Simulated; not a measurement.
Structure from Materials Project entry mp-2673 (possibly hypothetical), not relaxed further.

An input for YbPb and the output that it gave: DFT, LDA, all-electron PAW with datasets made for the crystal, scalar-relativistic.

```yaml
crystal:
  lattice:
    - [3.564859, 0.0, 0.0]
    - [0.0, 3.564859, 0.0]
    - [0.0, 0.0, 4.581978]
  atoms:
    - { symbol: Yb, position: [0.5, 0.5, 0.5] }
    - { symbol: Pb, position: [0.0, 0.0, 0.0] }
kpoints:
  mp_grid: { grid: [12, 12, 9] }
  band_path:
    path:
      - [0.0, 0.0, 0.0]
      - [0.0, 0.5, 0.0]
      - [0.5, 0.5, 0.0]
      - [0.0, 0.0, 0.0]
      - [0.0, 0.0, 0.5]
      - [0.0, 0.5, 0.5]
      - [0.5, 0.5, 0.5]
      - [0.0, 0.0, 0.5]
      - [0.0, 0.5, 0.0]
    npoints: 8
scf:
  occupations: { method: fermi_dirac, width: 0.03 }
hamiltonian:
  xc: lda
  pseudopotentials: { kind: all_electron, datasets: crystal }
output:
  forces: true
  stress: true
  eigenvalues: true
  efg: { contact_densities: true }
```

The log:

```
hamiltonian.pseudopotentials.datasets: crystal makes datasets for this crystal and solves the spheres of its atoms anew in each pass: cutoff 280.0 eV, the density's 1120.0 eV; for an error of 0.50 meV an atom under PBE, 1.0 meV for the cell; an energy difference from a run of another recipe may be off by several times the error for the cell, under r2SCAN by more, where some 0.1 meV an atom stays at smaller errors; Yb in spheres of 1.376 Å, 24 of its electrons in bands; Pb in spheres of 1.376 Å, 14 of its electrons in bands
band count auto-derived: 25 (N_el = 38.0; filled up to band 19; 23 by the electrons, moments and atoms)
Yb, Pb: output.efg is read without spin–orbit coupling, which moves field gradients at and beside such atoms by some per cent and up to a factor of two; PAW files take it under magnetization.noncollinear and magnetization.spin_orbit
Engine: dft
Pseudopotentials: kind: all_electron
Pseudopotential: Yb, paw, valence charge 24, recommended cutoff 280 eV (normal), Koelling and Harmon's equation, gaussian nucleus
Pseudopotential: Pb, paw, valence charge 14, recommended cutoff 280 eV (normal), Koelling and Harmon's equation, gaussian nucleus
Functional definition: SPW92
  exchange = slater_x
  correlation = pw_c
Crystal: 2 atoms, lattice volume = 58.229 Å³
Basis set: ecut = 280 eV, 617 PW (Γ)
Bands: 25, of which v1, the nominal top of the filled ones, is band 19 counted from 1 (18 counted from 0)
Symmetry: 16 space group operations
Space group: P4/mmm (ITA 123), of the structure as read, at distance tolerance 3.9e-5 Å
k-points: 140 of 1296
Non-local potential: Yb, projectors of the file, l = 0: 2, l = 1: 2, l = 2: 1, l = 3: 2
Non-local potential: Pb, projectors of the file, l = 0: 1, l = 1: 1, l = 2: 2
PAW form: soft (Blöchl's): semilocal exchange-correlation on the pseudo side does not see the compensation charge
PAW one-centre angular grid: Yb, 590 points (default); XC on its mesh's 1827 points in the sphere
PAW one-centre angular grid: Pb, 590 points (default); XC on its mesh's 1809 points in the sphere
Initial density: superposition of atomic densities (neutral atoms: chi_scale 0, normalization atom)
Initial wavefunctions: pseudopotential atomic-orbital guess
Functional: x = slater, c = lda
iter 1 solved again at ethr=1.00e-1 eV; its pass at ethr=1.00e-1 eV (dr2=4.11e1 eV) is discarded
SCF iter   1: F=—  HF=-950075.110008 eV  |F-HF|=—  |Δ(HF+E_count)|=         —  Δρ=2.33e-1  dr2=4.12e1  ethr=1.00e-1  ⟨swp⟩=2.0  Hψ=17485  notcnv=0
preconditioner: auto → Kerker (q_TF=auto, 2.541 Å⁻¹)  [metal: Δε(μ)=0.001 eV  Ē_g=12.380 eV  σ=0.030 eV  W_gap=0.01  n_scr=18 (ndim 8)  ℏωp=29.2 eV  f_vac=0.000  D(μ)=33.49/eV (n_scr^D=1026)]
SCF iter   2: F=—  HF=-950100.609205 eV  |F-HF|=—  |Δ(HF+E_count)|=    2.55e1  Δρ=1.49e-1  dr2=1.22e1  ethr=1.00e-1  ⟨swp⟩=3.2  Hψ=9410  notcnv=0  defer=4  recentre
SCF iter   3: F=—  HF=-950077.798551 eV  |F-HF|=—  |Δ(HF+E_count)|=    2.28e1  Δρ=8.35e-2  dr2=3.81e0  ethr=3.20e-2  ⟨swp⟩=3.1  Hψ=9009  notcnv=0
SCF iter   4: F=—  HF=-950073.638219 eV  |F-HF|=—  |Δ(HF+E_count)|=    4.16e0  Δρ=5.51e-2  dr2=1.72e0  ethr=1.00e-2  ⟨swp⟩=3.1  Hψ=8016  notcnv=0
SCF iter   5: F=—  HF=-950072.991188 eV  |F-HF|=—  |Δ(HF+E_count)|=   6.47e-1  Δρ=3.43e-2  dr2=7.43e-1  ethr=4.54e-3  ⟨swp⟩=2.7  Hψ=7135  notcnv=0  defer=1
SCF iter   6: F=—  HF=-950072.876371 eV  |F-HF|=—  |Δ(HF+E_count)|=   1.15e-1  Δρ=2.00e-2  dr2=2.82e-1  ethr=1.96e-3  ⟨swp⟩=2.2  Hψ=7029  notcnv=0  defer=7
iter 7 solved again at ethr=1.19e-5 eV; its pass at ethr=7.43e-4 eV (dr2=4.54e-3 eV) is discarded
SCF iter   7: F=—  HF=-950072.803875 eV  |F-HF|=—  |Δ(HF+E_count)|=   7.25e-2  Δρ=2.49e-3  dr2=4.26e-3  ethr=1.19e-5  ⟨swp⟩=3.2  Hψ=15931  notcnv=0  defer=12
SCF iter   8: F=—  HF=-950072.826006 eV  |F-HF|=—  |Δ(HF+E_count)|=   2.21e-2  Δρ=1.63e-2  dr2=1.99e-1  ethr=1.12e-5  ⟨swp⟩=4.0  Hψ=9324  notcnv=0  recentre
SCF iter   9: F=—  HF=-950072.802866 eV  |F-HF|=—  |Δ(HF+E_count)|=   2.31e-2  Δρ=2.54e-4  dr2=2.91e-5  ethr=1.12e-5  ⟨swp⟩=3.7  Hψ=9040  notcnv=0  defer=2
SCF iter  10: F=—  HF=-950072.805696 eV  |F-HF|=—  |Δ(HF+E_count)|=   2.83e-3  Δρ=7.04e-4  dr2=3.20e-4  ethr=7.66e-8  ⟨swp⟩=3.6  Hψ=9192  notcnv=0  defer=3
SCF iter  11: F=—  HF=-950072.805749 eV  |F-HF|=—  |Δ(HF+E_count)|=   5.33e-5  Δρ=9.11e-4  dr2=6.36e-4  ethr=7.66e-8  ⟨swp⟩=4.0  Hψ=8802  notcnv=0  defer=2  recentre
SCF iter  12: F=—  HF=-950072.805653 eV  |F-HF|=—  |Δ(HF+E_count)|=   9.56e-5  Δρ=3.19e-4  dr2=7.06e-5  ethr=7.66e-8  ⟨swp⟩=3.9  Hψ=9183  notcnv=0
SCF iter  13: F=—  HF=-950072.805643 eV  |F-HF|=—  |Δ(HF+E_count)|=   1.02e-5  Δρ=7.55e-5  dr2=4.00e-6  ethr=7.66e-8  ⟨swp⟩=3.0  Hψ=6734  notcnv=0  defer=3
SCF iter  14: F=—  HF=-950072.805645 eV  |F-HF|=—  |Δ(HF+E_count)|=   1.48e-6  Δρ=2.26e-5  dr2=3.07e-7  ethr=1.05e-8  ⟨swp⟩=2.0  Hψ=6195  notcnv=0  defer=4
SCF iter  15: F=—  HF=-950072.805645 eV  |F-HF|=—  |Δ(HF+E_count)|=   4.32e-8  Δρ=6.90e-6  dr2=3.81e-8  ethr=8.09e-10  ⟨swp⟩=2.8  Hψ=6356  notcnv=0  defer=5
SCF iter  16: F=—  HF=-950072.805645 eV  |F-HF|=—  |Δ(HF+E_count)|=   5.55e-8  Δρ=2.46e-5  dr2=4.82e-7  ethr=1.00e-10  ⟨swp⟩=3.5  Hψ=8537  notcnv=0  defer=4  recentre
SCF iter  17: F=-950072.805645 eV  HF=-950072.805645 eV  |F-HF|=4.66e-9  |Δ(HF+E_count)|=   6.87e-8  Δρ=1.70e-6  dr2=2.79e-9  ethr=1.00e-10  ⟨swp⟩=3.1  Hψ=7969  notcnv=0  defer=2
SCF 1 converged in 17 iterations: F = -950072.805645 eV  dr2 = 2.79e-9
  Residual-converged pass: ⟨swp⟩=3.1  Hψ=5425  notcnv=0  max |occ|·‖R‖ = 5.3e-6 eV (tolerance 5.3e-6 eV)  dr2=2.69e-9  dr2_onsite=1.54e-8  max |Δocc| = 3.2e-11
  greatest PAW one-centre occupation: 0.996 electrons in one spin orbital (limit 2), on the Yb atom at site 0 (counted from 0), in its partial waves of l = 0
NSCF: frozen V_eff on 65 k-points
SCF converged after 17 iterations
Free energy (F): -950072.805645 eV
Harris-Foulkes:  -950072.805645 eV  (|F-HF|=4.66e-9)
Internal energy: -950072.800773 eV  (E = F + TS)
E sigma→0 (E₀):  -950072.803209 eV
Entropy (-TS):   -0.004872 eV (-2.436 meV/atom)
Past the cutoff: the bands carry plane waves up to 1.75 times it, of which those up to 1.5 times it add -0.000930 eV an atom, each by itself; the spheres take 0.000418 eV an atom off the energy for waves past 1.75 times it
By the cutoff:   a pressure is off by up to 0.007 GPa (1.2 times the spheres' own share and the shells' term, over an atom's volume, and 0.004 GPa: a bound that held against runs at twice the plane waves)
Past the cutoffs: a stress includes 0.0034 GPa for waves and charges beyond them, in addition to the slope of what the spheres take
In the spheres:  the bands' charges fall short by 2.5e-6 e at most (sound up to 1e-3)
Fermi energy:    15.325163 eV
--- Per-component energies (eV) ---
  The terms above E_closure are by the made datasets' own strengths, without shells solved beside the bands.
--- Forces (eV/Å), atoms counted from 1 ---
  atom   1  Yb     0.00000000    -0.00000000     0.00000000
  atom   2  Pb    -0.00000000    -0.00000000     0.00000000
  max |Σ_I F_I| component: 4.70e-29 eV/Å
--- Stress (GPa, compression-positive) ---
       -4.124170       0.000000       0.000000
        0.000000      -4.124170       0.000000
        0.000000       0.000000      -4.791447
  P = ⅓ Tr σ = -4.3466 GPa (-43.466 kbar)
--- PAW observables at the nuclei: V_zz in 10²¹ V/m², potentials from the cell's mean, atoms counted from 1 ---
  atom   1  Yb V_zz =    -4.003834   η = 0.0000   by run symmetry: allowed
            electrostatic potential = -13557.153050 V   contact ρ = 6401852.329047 e/Å³
  atom   2  Pb V_zz =   -43.796785   η = 0.0000   by run symmetry: allowed
            electrostatic potential = -17475.509694 V   contact ρ = 16457034.751809 e/Å³
--- Band table (eV; the first three rows and the last of 140) ---
  k-point 0: bands = ["-36.2392", "-8.6229", "-8.5235", "-8.5235", "-1.3729", "-1.2191", "-1.1473", "-1.1473", "-1.1425", "5.0517", "14.4735", "14.6753", "14.8941", "14.9174", "14.9174", "14.9547", "14.9565", "14.9565", "15.3248", "16.1683", "18.6837", "18.6837"]
  k-point 1: bands = ["-36.2392", "-8.6267", "-8.5236", "-8.5236", "-1.3726", "-1.2162", "-1.1467", "-1.1467", "-1.1425", "5.1280", "13.3321", "14.8934", "14.9195", "14.9195", "14.9249", "14.9550", "14.9595", "14.9595", "16.1491", "16.1779", "18.3425", "18.3425"]
  k-point 2: bands = ["-36.2391", "-8.6363", "-8.5238", "-8.5238", "-1.3720", "-1.2089", "-1.1450", "-1.1450", "-1.1423", "5.3378", "12.1034", "14.8916", "14.9241", "14.9241", "14.9375", "14.9555", "14.9688", "14.9688", "16.2024", "17.1363", "17.8337", "17.8337"]
  k-point 139: bands = ["-36.2197", "-8.7664", "-8.7664", "-8.5842", "-1.2915", "-1.2111", "-1.2111", "-1.0630", "-1.0210", "8.6400", "12.8772", "12.8772", "13.2919", "14.9145", "14.9145", "14.9737", "14.9737", "14.9784", "14.9845", "14.9912", "18.3655", "19.1210"]
```

Semilocal functionals without a Hubbard term describe localised f shells poorly; where the shell is localised, the real material differs.

Timing: the run behind this (2 atoms in its input) took 72 s on one thread (processor not recorded). The program was a development build.
